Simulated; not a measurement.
# SnS2: from supercell energies to defect levels (Li interstitial)

Computed with DFT PBE, scalar-relativistic, plane waves, PAW. Run with 420 eV cutoff, 2×2×2 k-mesh, shifted by half a step, Gaussian smearing of 0.01 eV, collinear spin in charge 0 alone.

Host crystal, relaxed:

```cif
data_structure
_symmetry_space_group_name_H-M 'P 1'
_symmetry_Int_Tables_number 1
_cell_length_a 7.4602
_cell_length_b 7.4602
_cell_length_c 7.4602
_cell_angle_alpha 60.000
_cell_angle_beta 60.000
_cell_angle_gamma 60.000
_cell_volume 293.59
loop_
_atom_site_label
_atom_site_type_symbol
_atom_site_fract_x
_atom_site_fract_y
_atom_site_fract_z
_atom_site_occupancy
Sn1 Sn 0.62500 0.12500 0.12500 1
Sn2 Sn 0.12500 0.62500 0.12500 1
Sn3 Sn 0.12500 0.12500 0.62500 1
Sn4 Sn 0.12500 0.12500 0.12500 1
S1 S 0.36494 0.87835 0.87835 1
S2 S 0.87835 0.36494 0.87835 1
S3 S 0.87835 0.87835 0.36494 1
S4 S 0.87835 0.87835 0.87835 1
S5 S 0.88506 0.37165 0.37165 1
S6 S 0.37165 0.88506 0.37165 1
S7 S 0.37165 0.37165 0.88506 1
S8 S 0.37165 0.37165 0.37165 1
```

The Li interstitial was set at (0.500, 0.500, 0.500) of the host cell, in a supercell of 48 sites (1174 Å³), relaxed at fixed cell in each charge q. The host's Kohn–Sham gap is 1.20 eV and its static dielectric constant 14.0 (mean). For each charge: the supercell's free energy over the neutral one with q electrons exchanged at the valence band top, F(q) − F(0) + qE_v; the image-charge term; and the term that aligns the potential far from the defect with the host's.

```
 q F(q) − F(0) + qE_v (eV) image charge (eV) alignment (eV)
+1                   -1.678              0.138           0.047
 0                    0.000              0.000           0.000
```

Question: Add the terms and find the levels between neighbouring charges, ε(q/q′) = [A(q′) − A(q)]/(q − q′), with and without the two corrections.

Answer: A(q): -1.494 eV for +1, 0.000 eV for 0.
```json
{"level": "(+1/0)", "corrected (eV over E_v)": "1.49", "uncorrected (eV)": "1.68"}
```

As a check, a point charge in a simple cubic cell of this volume has q²αe²/(2εL) = 0.138 q² eV (e² = 14.40 eV Å, α = 2.837, L = 10.55 Å); the shape of the real cell can change it somewhat. The term grows as q², so it pushes donor levels down and acceptor levels up.

Question: Which of these charges is lowest with the Fermi level at the valence band top, at mid-gap and at the conduction band bottom?

Answer: The line A(q) + qE_F that lies lowest gives the charge: +1 at E_F = 0.00 eV, +1 at E_F = 0.60 eV, +1 at E_F = 1.20 eV. (+1/0) falls outside this Kohn–Sham gap, so the change of charge isn't reached within it; the real gap is usually wider and may hold a localised level, while a level that comes from a carrier in the host's bands only marks the band edge and moves with it. In charge 0 the cell has partly filled levels, from a carrier spread over the host's bands, a defect level that the small cell broadens into a band, or a degenerate defect level that the symmetric start can't split, so the levels beside it are doubtful. In charge 0 the extra carrier may sit in the host's bands, sampled away from their edge; a term of -0.28 eV would put the level beside it at that edge (it also undoes corrections that don't apply to a spread carrier) and isn't included above. Charges beyond those computed could lie lower near the band edges.

Question: The neutral defect forms at -1.77 eV with atoms taken from and returned to the elements. What are the formation energies at those three Fermi levels, and what share of sites would hold the defect at 1200 K with E_F at mid-gap, if the host still stood at that temperature?

Answer: E_f = E_f(0) + A(q) + qE_F = -3.26, -2.67, -2.07 eV. With E_f this low the dilute formula fails: the defect would form in large numbers and pin the Fermi level, or these chemical potentials lie outside the host's range of stability. This is the Li-rich limit; a poorer supply of Li, or a competing compound of it, raises E_f. The small cell and the narrow Kohn–Sham gap leave errors of tenths of an eV or more.

Of the two charge states computed, Li⁺ is the lower throughout the Kohn–Sham gap, which suggests a shallow donor rather than a deep trap. The Li 2s level lies well above the host's conduction band bottom, so lithium gives its electron to antibonding Sn 5s–S 3p states and remains as a closed-shell ion held mainly by electrostatic attraction to sulfide. The (+1/0) value of 1.49 eV therefore probably reflects band filling, not a Li-centred state: the estimated term of -0.28 eV would bring it almost exactly to the band edge.

The negative formation energy of the neutral cell, -1.77 eV, fits the same picture, as oxidising lithium metal and reducing a Sn(IV) sulfide is favourable. It points to insertion rather than trace doping.

The host is a spinel-type framework with lithium in an empty tetrahedral site, not the familiar layered form of SnS2, so these energies don't carry over to intercalation between layers. Whether the donated electrons would survive compensation by native acceptors or by Li on Sn sites remains open.

Timing: 6 of the runs behind this took 3.3 s to 2 min of wall time each (median 17 s), on 1 to 10 threads of various Arm Neoverse and Intel Xeon processors (where recorded). Of these: PBE single point (48 atoms), 8 s on 4 threads; PBE relaxation (2 runs, 49 atoms), 45 s to 2 min each on 4 threads. Launch command of the longest: `dft run input.yaml --threads 4 --pin off --max-ram 10240MiB --backend cpu --events-out ev --progress --plain --runs-dir out`. This isn't a like-for-like benchmark. Some machines were shared, and the program was a development build.
